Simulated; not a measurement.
# Structure search for LuSb

These are results of DFT PBE, scalar-relativistic, plane waves, PAW, not measurements. Settings: cutoff 420 eV, Γ-centred meshes spaced at most about 0.3 Å⁻¹, and about 0.25 Å⁻¹ or finer for metals (2π included), Gaussian smearing. No spin polarisation.

The zero of energy is the elements' standard structures at the same level; no fitted shifts are applied.

These are static total energies at zero pressure. Larger cells and other orderings weren't all tried, so the list isn't exhaustive. Spin–orbit coupling, which can matter for Sb, is left out. Kohn–Sham gaps at this level usually fall short of measured ones. The missing spin–orbit coupling can work the other way here.

Invented guesses and database cells were relaxed alike, and ends that match in structure were merged. ΔE counts from the first row. Coordination counts Sb atoms around Lu (those within 1.25 times the shortest such distance or 1.15 times the sum of covalent radii; a plus sign parts nearer from farther groups). The ends were matched against large subsets of the Crystallography Open Database and the Materials Project, so a missing match doesn't prove that a structure is unreported.

```csv
#,reached from,type and space group,atoms,Å³/atom,coordination,ΔE (meV/atom),gap on mesh (eV),in databases
1,a Materials Project cell,"rock salt, Fm-3m (No. 225)",2,28.3,Lu 6,0,0.00,Materials Project
2,CaLa type (P-6m2),"tungsten carbide, P-6m2 (No. 187)",2,29.3,Lu 6,241,0.00,no match
3,TaP type (I4_1/amd),I4_1/amd (No. 141),4,25.8,Lu 4+4,282,0.00,no match
4,FeSe type (P4/nmm),P4/nmm (No. 129),4,26.3,Lu 4+4,296,0.00,no match
5,EuPb type (P4/mmm),"tetragonally distorted caesium chloride, P4/mmm (No. 123)",2,25.7,Lu 8,321,0.00,no match
6,CdAu type (Pm-3m),"caesium chloride, Pm-3m (No. 221)",2,26.1,Lu 8,344,0.00,no match
7,random cell,"zinc blende, F-43m (No. 216)",2,40.0,Lu 4,488,1.57,no match
8,NaTl type (Fd-3m),"NaTl (B32), Fd-3m (No. 227)",4,26.4,Lu 4+6,804,0.00,no match
9,random cell,P6/mmm (No. 191),2,30.5,Lu 2,1098,0.00,no match
```

The lowest: Space group Fm-3m (No. 225), cubic, a = 6.093 Å. Lu is surrounded by 6 Sb at 3.05 Å; around Sb lie 6 Lu at 3.05 Å. Its energy over the elements is −1.00 eV/atom. A negative formation energy is needed for stability but isn't enough: competing phases decide. Materials Project cells can be hypothetical, and an observed structure of this formula, if there is one, may be missing.

```cif
data_structure
_symmetry_space_group_name_H-M 'P 1'
_symmetry_Int_Tables_number 1
_cell_length_a 4.3082
_cell_length_b 4.3082
_cell_length_c 4.3082
_cell_angle_alpha 60.000
_cell_angle_beta 60.000
_cell_angle_gamma 60.000
_cell_volume 56.54
loop_
_atom_site_label
_atom_site_type_symbol
_atom_site_fract_x
_atom_site_fract_y
_atom_site_fract_z
_atom_site_occupancy
Lu1 Lu 0.00000 0.00000 0.00000 1
Sb1 Sb 0.50000 0.50000 0.50000 1
```

The second: Space group P-6m2 (No. 187), hexagonal, a = 4.203 Å, c = 3.829 Å. Around Lu lie 6 Sb at 3.09 Å; around Sb lie 6 Lu at 3.09 Å. Counting Sb atoms around Lu, the first and the second both have Lu 6. Cells relaxed within their symmetry can be saddle points.

Space group P-6m2 (No. 187). a = 4.203 Å, b = 4.203 Å, c = 3.829 Å, α = 90.00°, β = 90.00°, γ = 120.00°
```
atom  site  symmetry       x       y       z
  Lu    1e      -6m2  0.6667  0.3333  0.0000
  Sb    1b      -6m2  0.0000  0.0000  0.5000
```

Some types were kept out of the candidates beforehand, so the set may lack a known form.
